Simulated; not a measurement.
Fe2N (P-6m2); volume scaled by 1.04.

```
Fe N
1.0
     2.65033    0.00000    0.00000
    -1.32516    2.29525    0.00000
     0.00000    0.00000    4.77192
Fe N
2 1
Direct
  0.66667 0.33333 0.76092
  0.66667 0.33333 0.23908
  0.00000 0.00000 0.50000
```

The reference geometry is a structure from the Materials Project; nothing is relaxed.

Functional, mesh and filling: PBEsol, 13×13×6 k mesh, Fermi–Dirac smearing of 0.05 eV. PAW means the program on its default frozen-core files. Site moments are integrated in spheres about the atoms. Start moments (μB): Fe1 3, Fe2 3.

Iteration by iteration:

```csv
iteration,Harris–Foulkes energy less the last (meV),density residual (eV),M (μB),∫|m| (μB)
1,-247.432,5.1e+00,3.5506,4.1157
2,238.930,1.3e+00,3.8123,4.3285
3,186.169,8.4e-01,3.5718,4.1216
4,50.637,1.2e-01,2.9809,3.5062
5,22.861,5.8e-02,2.4833,2.9736
6,18.305,2.6e-03,2.3453,2.7778
7,-1.274,9.1e-03,1.9467,2.2786
8,0.311,1.8e-03,1.9534,2.2861
9,-0.077,3.2e-04,1.8549,2.1622
10,-0.013,4.1e-05,1.8689,2.1798
11,0.004,2.1e-06,1.8766,2.1899
12,0.000,3.7e-06,1.8702,2.1817
13,0.000,2.2e-07,1.8716,2.1836
14,0.000,2.4e-09,1.8720,2.1841
```

Site moments (μB): Fe1 0.94, Fe2 0.94, N3 -0.11. Cell moment 1.87 μB.

The PAW files were made with PBE; the program remakes their cores once for the run's functional and then keeps them frozen. The runs typed with the search for lower states off end where their start leads. None of this fixes the real material's magnetic order: only patterns that fit the cell were computed, at zero temperature, with a functional that can overstate moments.

Time and hardware: the run behind this (3 atoms in its input) took 18 s of wall time on 2 threads of Intel Xeon at 2.5 GHz (Skylake/Cascade Lake), with a peak memory of 0.44 GiB. The command was `dft run input.yaml --threads 2 --pin off --max-ram 6144MiB --backend cpu --events-out ev --progress --plain --runs-dir out`. The host was shared, so the time is rough. The program was a development build.
